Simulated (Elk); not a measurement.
# KI in Elk: the effect of functional

The system is KI.

```
I K
1.0
     0.00000    3.53277    3.53277
     3.53277    0.00000    3.53277
     3.53277    3.53277    0.00000
I K
1 1
Direct
  0.50000 0.50000 0.50000
  0.00000 0.00000 0.00000
```

Alike in all runs:

| Item | Value |
| --- | --- |
| Program | Elk 11.2.3 (patched build) |
| Task | band structure |
| Potentials or basis | APW+lo |
| rgkmax | 8 |
| k mesh | 7 × 7 × 7 |
| Occupations | fermi-dirac, width 0.05 eV |
| Spin | no spin polarisation |

```tsv
functional	gap on the mesh (eV)
PBEsol	3.83
LDA	?
TB-mBJ	5.84
```

What does the run with functional LDA give?

gap on the mesh 3.61 eV.

Caveats: spin-orbit coupling is left out, which moves the levels of the heavy elements; some core charge leaks from the spheres; this is a model potential without an energy functional, so only levels have meaning (some runs).

Wall time of the runs with 2 atoms in the input: LDA band structure, 16 s; PBEsol band structure, 17 s; TB-mBJ band structure, 90 s. They ran on 4 threads of Arm Neoverse N1. Launch command: `OMP_NUM_THREADS=4 elk`. This isn't a like-for-like benchmark. The hosts were shared with other jobs.
